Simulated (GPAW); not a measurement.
# Si (Fd-3m) in GPAW: notebook

Aim: see how the results for Si move with the level of theory and the settings. Levels: BLYP+D3(BJ), PBE. Tasks: elastic constants, phonons.

Everything below comes from runs of GPAW 26.7.0. Logs are shortened: lines on timing, memory, paths and dates and some standing lists are left out, and cuts for length are marked. The log counts tension as positive stress, the text compression.

## Step 1: The crystal as given

It takes space group Fd-3m (No. 227, cubic). The conventional cell has a = 5.444 Å, b = 5.444 Å, c = 5.444 Å, α = 90.00°, β = 90.00°, γ = 90.00°. Si (site symmetry -43m) has 4 Si at 2.36 Å as nearest neighbours.

## Step 2: Elastic constants, BLYP+D3(BJ), 20.16 Å³/atom

Input file run.py:

```python
import json
import numpy as np
import spglib
from ase import Atoms
from ase.calculators.mixing import SumCalculator
from ase.constraints import FixSymmetry
from ase.filters import FrechetCellFilter
from ase.io import read, write
from ase.optimize import BFGS
from ase.stress import full_3x3_to_voigt_6_stress, voigt_6_to_full_3x3_strain, voigt_6_to_full_3x3_stress
from ase.units import GPa
from dftd3.ase import DFTD3
from gpaw import GPAW, PW, setup_paths

setup_paths.insert(0, '.')

atoms = read('Si.cif')
cell, positions, numbers = spglib.find_primitive(
    (atoms.cell[:], atoms.get_scaled_positions(), atoms.numbers), symprec=1e-4)
atoms = Atoms(numbers, cell=cell, scaled_positions=positions, pbc=True)

calc = GPAW(mode=PW(600),
            xc='BLYP',
            kpts={'size': (8, 8, 8), 'gamma': True},
            occupations={'name': 'fermi-dirac', 'width': 0.05},
            nbands=11,
            convergence={'density': 1e-06, 'eigenstates': 1e-09},
            eigensolver='davidson',
            maxiter=150,
            txt='gpaw.txt')
atoms.calc = SumCalculator([calc, DFTD3(method='blyp', damping='d3bj')])
atoms.set_constraint(FixSymmetry(atoms))
BFGS(FrechetCellFilter(atoms), trajectory='relax.traj', logfile='-').run(fmax=0.005, steps=40)
atoms.set_constraint()
energy = atoms.get_potential_energy()
forces = atoms.get_forces()
stress = atoms.get_stress()
calc.write('gs.gpw')
write('result.traj', atoms)
print('Cell:', atoms.cell.cellpar().round(4))
print(atoms.get_scaled_positions().round(5))

gpts = tuple(int(n) for n in calc.get_number_of_grid_points())
cell = atoms.cell[:].T
dataset = spglib.get_symmetry((atoms.cell[:], atoms.get_scaled_positions(), atoms.numbers), symprec=1e-4)
rotations = [cell @ w @ np.linalg.inv(cell) for w in dataset['rotations']]
strains, clamped, relaxed = [], [], []
for v in [0, 3]:
    for e in (-0.005, 0.005):
        voigt = np.zeros(6)
        voigt[v] = e
        F = voigt_6_to_full_3x3_strain(voigt)
        a = atoms.copy()
        a.set_cell(atoms.cell[:] @ F, scale_atoms=True)
        c = GPAW(mode=PW(600),
                 xc='BLYP',
                 kpts={'size': (8, 8, 8), 'gamma': True},
                 occupations={'name': 'fermi-dirac', 'width': 0.05},
                 nbands=11,
                 convergence={'density': 1e-06, 'eigenstates': 1e-09},
                 eigensolver='davidson',
                 maxiter=150,
                 gpts=gpts,
                 txt=f'strain-{v}{e:+.3f}.txt')
        a.calc = SumCalculator([c, DFTD3(method='blyp', damping='d3bj')])
        s0 = s1 = a.get_stress() - stress
        BFGS(a, logfile=None).run(fmax=0.003, steps=25)
        s1 = a.get_stress() - stress
        print(v, e, 'clamped', (s0 / GPa).round(3), 'relaxed', (s1 / GPa).round(3), flush=True)
        for R in rotations:  # images under the point group
            eps = R @ (F - np.eye(3)) @ R.T
            strains.append(full_3x3_to_voigt_6_stress(eps) * [1, 1, 1, 2, 2, 2])
            for s, rows in ((s0, clamped), (s1, relaxed)):
                rows.append(full_3x3_to_voigt_6_stress(R @ voigt_6_to_full_3x3_stress(s) @ R.T))

C0, C = (np.linalg.lstsq(np.array(strains), np.array(s), rcond=None)[0].T / GPa for s in (clamped, relaxed))
print('Clamped-ion Cij (GPa):')
print(C0.round(1))
print('Relaxed-ion Cij (GPa):')
print(C.round(1))
json.dump({'clamped': C0.tolist(), 'relaxed': C.tolist()}, open('elastic.json', 'w'))
```

Input file Si.cif:

```cif
data_Si
_cell_length_a 5.44370237
_cell_length_b 5.44370237
_cell_length_c 5.44370237
_cell_angle_alpha 90.00000000
_cell_angle_beta 90.00000000
_cell_angle_gamma 90.00000000
_space_group_name_H-M_alt 'Fd-3m'
_space_group_name_Hall 'F 4d 2 3 -1d'
_space_group_IT_number 227
loop_
_space_group_symop_operation_xyz
'x,y,z'
'-y+1/4,x+1/4,z+1/4'
'-x,-y+1/2,z+1/2'
'y+3/4,-x+1/4,z+3/4'
'x,-y,-z'
'-y+1/4,-x+3/4,-z+3/4'
'-x,y+1/2,-z+1/2'
'y+3/4,x+3/4,-z+1/4'
'z,x,y'
'z+1/4,-y+1/4,x+1/4'
'z+1/2,-x,-y+1/2'
'z+3/4,y+3/4,-x+1/4'
'-z,x,-y'
'-z+3/4,-y+1/4,-x+3/4'
'-z+1/2,-x,y+1/2'
'-z+1/4,y+3/4,x+3/4'
'y,z,x'
'x+1/4,z+1/4,-y+1/4'
'-y+1/2,z+1/2,-x'
'-x+1/4,z+3/4,y+3/4'
'-y,-z,x'
'-x+3/4,-z+3/4,-y+1/4'
'y+1/2,-z+1/2,-x'
'x+3/4,-z+1/4,y+3/4'
'-x+1/4,-y+1/4,-z+1/4'
'y,-x,-z'
'x+1/4,y+3/4,-z+3/4'
'-y+1/2,x,-z+1/2'
'-x+1/4,y+1/4,z+1/4'
'y,x+1/2,z+1/2'
'x+1/4,-y+3/4,z+3/4'
'-y+1/2,-x+1/2,z'
'-z+1/4,-x+1/4,-y+1/4'
'-z,y,-x'
'-z+3/4,x+1/4,y+3/4'
'-z+1/2,-y+1/2,x'
'z+1/4,-x+1/4,y+1/4'
'z+1/2,y,x+1/2'
'z+3/4,x+1/4,-y+3/4'
'z,-y+1/2,-x+1/2'
'-y+1/4,-z+1/4,-x+1/4'
[... 89 lines left out ...]
'-z+1/4,x+1/4,y+1/4'
'-z,-y+1/2,x+1/2'
'z+3/4,-x+1/4,y+3/4'
'z,y,x'
'z+1/4,x+1/4,-y+1/4'
'z+1/2,-y+1/2,-x'
'-y+3/4,-z+1/4,-x+3/4'
'-x+1/2,-z,y+1/2'
'y+1/4,-z+3/4,x+3/4'
'x+1/2,-z+1/2,-y'
'y+3/4,z+1/4,-x+3/4'
'x,z+1/2,y+1/2'
'-y+1/4,z+3/4,x+3/4'
'-x,z,-y'
'x+1/2,y+1/2,z'
'-y+3/4,x+3/4,z+1/4'
'-x+1/2,-y,z+1/2'
'y+1/4,-x+3/4,z+3/4'
'x+1/2,-y+1/2,-z'
'-y+3/4,-x+1/4,-z+3/4'
'-x+1/2,y,-z+1/2'
'y+1/4,x+1/4,-z+1/4'
'z+1/2,x+1/2,y'
'z+3/4,-y+3/4,x+1/4'
'z,-x+1/2,-y+1/2'
'z+1/4,y+1/4,-x+1/4'
'-z+1/2,x+1/2,-y'
'-z+1/4,-y+3/4,-x+3/4'
'-z,-x+1/2,y+1/2'
'-z+3/4,y+1/4,x+3/4'
'y+1/2,z+1/2,x'
'x+3/4,z+3/4,-y+1/4'
'-y,z,-x'
'-x+3/4,z+1/4,y+3/4'
'-y+1/2,-z+1/2,x'
'-x+1/4,-z+1/4,-y+1/4'
'y,-z,-x'
'x+1/4,-z+3/4,y+3/4'
'-x+3/4,-y+3/4,-z+1/4'
'y+1/2,-x+1/2,-z'
'x+3/4,y+1/4,-z+3/4'
'-y,x+1/2,-z+1/2'
'-x+3/4,y+3/4,z+1/4'
'y+1/2,x,z+1/2'
'x+3/4,-y+1/4,z+3/4'
'-y,-x,z'
'-z+3/4,-x+3/4,-y+1/4'
'-z+1/2,y+1/2,-x'
'-z+1/4,x+3/4,y+3/4'
'-z,-y,x'
'z+3/4,-x+3/4,y+1/4'
'z,y+1/2,x+1/2'
'z+1/4,x+3/4,-y+3/4'
'z+1/2,-y,-x+1/2'
'-y+3/4,-z+3/4,-x+1/4'
'-x+1/2,-z+1/2,y'
'y+1/4,-z+1/4,x+1/4'
'x+1/2,-z,-y+1/2'
'y+3/4,z+3/4,-x+1/4'
'x,z,y'
'-y+1/4,z+1/4,x+1/4'
'-x,z+1/2,-y+1/2'
loop_
_atom_site_label
_atom_site_type_symbol
_atom_site_symmetry_multiplicity
_atom_site_Wyckoff_symbol
_atom_site_fract_x
_atom_site_fract_y
_atom_site_fract_z
_atom_site_occupancy
Si1 Si 8 a 0.5000000000 0.0000000000 0.5000000000 1
```

Potentials or basis: PAW data sets generated in the run's folder for this functional, pw.

On the command line:

```
> gpaw-setup -f BLYP Si
> OMP_NUM_THREADS=1 python run.py
```

gpaw.txt:

```text
__  _  _
 | _ |_)|_||  |
 |__||  | ||/\| - 26.7.0

Input parameters:
  mode=PW(ecut=600.0),
  convergence={'density': 1e-06, 'eigenstates': 1e-09},
  eigensolver=Davidson(niter=2),
  kpts=MonkhorstPack(size=(8, 8, 8), gamma=True),
  maxiter=150,
  nbands=11,
  occupations=Occupations(name='fermi-dirac', width=0.05),
  xc=XC(name='BLYP')

Diagonalizing LCAO Hamiltonian
Converting LCAO to pw mode

           Si

       Si

Atoms  # Å, Bohr magnetons
|   | symbol |        x |        y |        z |    initial magnetic moments |
|---|--------|----------|----------|----------|-----------------------------|
| 0 |     Si | 0.000000 | 0.000000 | 0.000000 | ( 0.0000,  0.0000,  0.0000) |
| 1 |     Si | 1.360926 | 1.360926 | 1.360926 | ( 0.0000,  0.0000,  0.0000) |

Unit cell  # Å
| periodic |        x |        y |        z |  lengths |    angles |
|----------|----------|----------|----------|----------|-----------|
|      yes | 0.000000 | 2.721851 | 2.721851 | 3.849279 | 60.000000 |
|      yes | 2.721851 | 0.000000 | 2.721851 | 3.849279 | 60.000000 |
|      yes | 2.721851 | 2.721851 | 0.000000 | 3.849279 | 60.000000 |

Number of symmetries: 24
Symmetry operations  # r_c * U_cc + t_c -> r_c
|    | kind |            matrix            |
|----|------|------------------------------|
|  0 |  E   |  1, 0, 0,  0, 1, 0,  0, 0, 1 |
|  1 |  σ   |  1, 0, 0,  0, 0, 1,  0, 1, 0 |
|  2 |  σ   |  1, 0,-1,  0, 1,-1,  0, 0,-1 |
|  3 |  C3  |  1, 0,-1,  0, 0,-1,  0, 1,-1 |
|  4 |  C3  |  1,-1, 0,  0,-1, 1,  0,-1, 0 |
|  5 |  σ   |  1,-1, 0,  0,-1, 0,  0,-1, 1 |
|  6 |  σ   |  0, 1, 0,  1, 0, 0,  0, 0, 1 |
|  7 |  C3  |  0, 1, 0,  0, 0, 1,  1, 0, 0 |
|  8 |  C2  |  0, 1,-1,  1, 0,-1,  0, 0,-1 |
[... 122 lines left out ...]
SCF iterations
|iter     | |      energy | eigst |  dens |
|---------|-|-------------|-------|-------|
|iter:   1| |   -9.322265 | -0.00 |       |
|iter:   2| |   -9.324504 | -1.98 | -0.79 |
|iter:   3| |   -9.263461 | -1.95 | -0.80 |
|iter:   4| |   -9.263321 | -3.74 | -1.67 |
|iter:   5| |   -9.263922c| -4.59 | -2.04 |
|iter:   6| |   -9.263924c| -6.26 | -3.32 |
|iter:   7| |   -9.263926c| -7.31 | -3.79 |
|iter:   8| |   -9.263926c| -8.58 | -4.89 |
|iter:   9| |   -9.263926c| -9.70c| -5.78 |
|iter:  10| |   -9.263926c|-10.54c| -6.08c|
[... 41 lines left out ...]
Stress tensor  # eV/Ang^3
|         x |         y |         z |
|-----------|-----------|-----------|
| -0.027333 |  0.000000 |  0.000000 |
|  0.000000 | -0.027333 | -0.000000 |
|  0.000000 | -0.000000 | -0.027333 |

Forces  # eV/Ang
|        x |       y |       z |
|----------|---------|---------|
| -0.00000 | 0.00000 | 0.00000 |  # Si   0
|  0.00000 | 0.00000 | 0.00000 |  # Si   1

Interpolating wave functions to new cell

           Si

       Si

Atoms  # Å, Bohr magnetons
[... 22 lines left out ...]
|  6 |  σ   |  0, 1, 0,  1, 0, 0,  0, 0, 1 |
|  7 |  C3  |  0, 1, 0,  0, 0, 1,  1, 0, 0 |
|  8 |  C2  |  0, 1,-1,  1, 0,-1,  0, 0,-1 |
[... 122 lines left out ...]
SCF iterations
|iter     | |      energy | eigst |  dens |
|---------|-|-------------|-------|-------|
|iter:   1| |   -9.260183 |       |       |
|iter:   2| |   -9.260176 | -6.61 | -2.74 |
|iter:   3| |   -9.260119c| -5.63 | -2.76 |
|iter:   4| |   -9.260118c| -6.58 | -3.70 |
|iter:   5| |   -9.260118c| -7.28 | -4.05 |
|iter:   6| |   -9.260118c| -9.32c| -5.23 |
|iter:   7| |   -9.260118c|-10.60c| -5.68 |
|iter:   8| |   -9.260118c|-12.26c| -6.41c|

Converged in 8 steps
Energy contributions relative to reference atoms: (reference = -15781.547753)

Energy contributions:
  Kinetic:          17.569242
  Coulomb:         -15.187201
  Zero:             -0.014660
  External:          0.000000
  Xc:              -11.627497
  Entropy:          -0.000004
  Spinorbit:         0.000000
  ----------------------------
  Free energy:      -9.260120
  Extrapolated:     -9.260118
[... 26 lines left out ...]
Stress tensor  # eV/Ang^3
|         x |         y |         z |
|-----------|-----------|-----------|
| -0.029380 | -0.000000 |  0.000000 |
| -0.000000 | -0.029380 |  0.000000 |
|  0.000000 |  0.000000 | -0.029380 |

Forces  # eV/Ang
|        x |        y |        z |
|----------|----------|----------|
|  0.00000 | -0.00000 | -0.00000 |  # Si   0
| -0.00000 | -0.00000 | -0.00000 |  # Si   1

Interpolating wave functions to new cell

           Si

       Si

Atoms  # Å, Bohr magnetons
|   | symbol |         x |         y |         z |    initial magnetic moments |
|---|--------|-----------|-----------|-----------|-----------------------------|
| 0 |     Si | -0.000000 | -0.000000 | -0.000000 | ( 0.0000,  0.0000,  0.0000) |
| 1 |     Si |  1.354050 |  1.354050 |  1.354050 | ( 0.0000,  0.0000,  0.0000) |

Unit cell  # Å
| periodic |        x |         y |        z |  lengths |    angles |
|----------|----------|-----------|----------|----------|-----------|
|      yes | 0.000000 |  2.708099 | 2.708099 | 3.829831 | 60.000000 |
|      yes | 2.708099 | -0.000000 | 2.708099 | 3.829831 | 60.000000 |
|      yes | 2.708099 |  2.708099 | 0.000000 | 3.829831 | 60.000000 |

Number of symmetries: 24
Symmetry operations  # r_c * U_cc + t_c -> r_c
|    | kind |            matrix            |
|----|------|------------------------------|
|  0 |  E   |  1, 0, 0,  0, 1, 0,  0, 0, 1 |
|  1 |  σ   |  1, 0, 0,  0, 0, 1,  0, 1, 0 |
|  2 |  σ   |  1, 0,-1,  0, 1,-1,  0, 0,-1 |
|  3 |  C3  |  1, 0,-1,  0, 0,-1,  0, 1,-1 |
|  4 |  C3  |  1,-1, 0,  0,-1, 1,  0,-1, 0 |
|  5 |  σ   |  1,-1, 0,  0,-1, 0,  0,-1, 1 |
|  6 |  σ   |  0, 1, 0,  1, 0, 0,  0, 0, 1 |
|  7 |  C3  |  0, 1, 0,  0, 0, 1,  1, 0, 0 |
|  8 |  C2  |  0, 1,-1,  1, 0,-1,  0, 0,-1 |
[... 122 lines left out ...]
SCF iterations
|iter     | |      energy | eigst |  dens |
|---------|-|-------------|-------|-------|
|iter:   1| |   -9.245236 |       |       |
|iter:   2| |   -9.245137 | -5.51 | -2.19 |
|iter:   3| |   -9.244421c| -4.54 | -2.21 |
|iter:   4| |   -9.244407c| -5.48 | -3.14 |
|iter:   5| |   -9.244407c| -6.19 | -3.50 |
|iter:   6| |   -9.244407c| -8.27 | -4.68 |
|iter:   7| |   -9.244407c| -9.54c| -5.13 |
|iter:   8| |   -9.244407c|-11.24c| -5.86 |
|iter:   9| |   -9.244407c|-11.55c| -6.37c|

Converged in 9 steps
Energy contributions relative to reference atoms: (reference = -15781.547753)

Energy contributions:
  Kinetic:          18.700316
  Coulomb:         -16.081550
  Zero:             -0.015696
  External:          0.000000
  Xc:              -11.847475
  Entropy:          -0.000005
  Spinorbit:         0.000000
  ----------------------------
  Free energy:      -9.244409
  Extrapolated:     -9.244407
[... 26 lines left out ...]
Stress tensor  # eV/Ang^3
|         x |         y |         z |
|-----------|-----------|-----------|
| -0.036903 |  0.000000 | -0.000000 |
|  0.000000 | -0.036903 |  0.000000 |
| -0.000000 |  0.000000 | -0.036903 |

Forces  # eV/Ang
|        x |        y |        z |
|----------|----------|----------|
| -0.00000 |  0.00000 |  0.00000 |  # Si   0
| -0.00000 | -0.00000 | -0.00000 |  # Si   1

# Writing to gs.gpw (mode='')
```

Run time: 2.3 min. Hardware: 1 thread of Arm Neoverse V2, shared host; peak memory 0.28 GiB.

What came out:

- Free energy: -10.6514 eV
- Relaxed volume: 19.86 Å³/atom
- Relaxed cell: a = 3.830 Å, b = 3.830 Å, c = 3.830 Å, α = 60.00°, β = 60.00°, γ = 60.00°
- Space group after relaxing (to 0.05 Å): Fd-3m (No. 227)
- Pressure after relaxing: 0.0 GPa
- Band gap on the k mesh: 0.82 eV, indirect (least direct gap 2.70 eV)
- Elastic constants C11, C12, C44: 155, 53, 82 GPa
- Voigt bulk modulus: 87 GPa
- Bulk modulus (Hill): 87 GPa
- Shear modulus (Hill): 68 GPa
- Young's modulus: 162 GPa
- Poisson's ratio (from the elastic constants): 0.19
- Dispersion energy per atom: -0.703 eV

Caveat: the density grid can change from cell to cell, which puts small steps into energies and stress.

(Part 1 of 2 ends here.)
